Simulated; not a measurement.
## RbAu under changes of volume

One of the cells (34.410 Å³/atom); the others are scaled copies at fixed shape and fractional positions:

```
CELL_PARAMETERS angstrom
4.09800 0.00000 0.00000
0.00000 4.09800 0.00000
0.00000 0.00000 4.09800
ATOMIC_POSITIONS crystal
Au 0.00000 0.00000 0.00000
Rb 0.50000 0.50000 0.50000
```

| Property | Result |
| --- | --- |
| Program | unnamed code |
| Functional | PBEsol |
| Potentials or basis | all-electron LAPW, scalar-relativistic |
| Cutoff | 131 eV (chosen from the basis error) |
| Basis error allowed | 0.001 eV/atom |
| k mesh | 7 × 7 × 7 |
| Occupations | fermi-dirac, width 0.05 eV |
| Spin | no spin polarisation |

| volume (Å³/atom) | energy over the lowest point (meV/atom) | pressure (GPa) | gap on the mesh (eV) |
| --- | --- | --- | --- |
| 32.345 | 0.00 | 0.1 | 1.01 |
| 33.034 | 0.34 | -0.2 | 1.02 |
| 33.722 | ? | ? | ? |
| 34.410 | 4.90 | -0.8 | 1.05 |
| 35.098 | 8.82 | -1.0 | 1.06 |
| 35.786 | 13.65 | -1.2 | 1.07 |
| 36.475 | 19.29 | -1.4 | 1.09 |

Q: What does the run at 33.722 Å³/atom give?

A: Energy over the lowest point 2.03 meV/atom; pressure -0.5 GPa; gap on the mesh 1.03 eV.

Worked out: A Birch-Murnaghan fit of order 3 (a polynomial in V^(-2/3)) to the other rows has its minimum at 32.53 Å³/atom with B0 = V·E''(V) = 16.3 GPa and B' = 5.1. It gives 2.03 meV/atom at 33.722 Å³/atom, against the run's 2.03, and -dE/dV = -0.5 GPa, against -0.5. A straight line through the other rows of the gap, of slope 0.65 eV per unit of ln V, gives 1.04 eV, against the run's 1.03.

Energies are extrapolated to zero smearing.

Caveats: spin-orbit coupling is left out, which moves the levels of the heavy elements; an odd mesh through Γ misses points on the zone boundary, where band edges often lie.

Timing: 7 timed runs behind this (PBEsol single point; inputs of 2 atoms) took 5.9 to 9.8 s of wall time each (median 8.2 s), on one thread of Intel Xeon at 2.7 GHz. Launch command: `dft run input.yaml --threads 1 --pin off --max-ram 3072MiB --backend cpu --events-out ev --progress --plain --runs-dir out`. The hosts were shared, and the program was a development build.
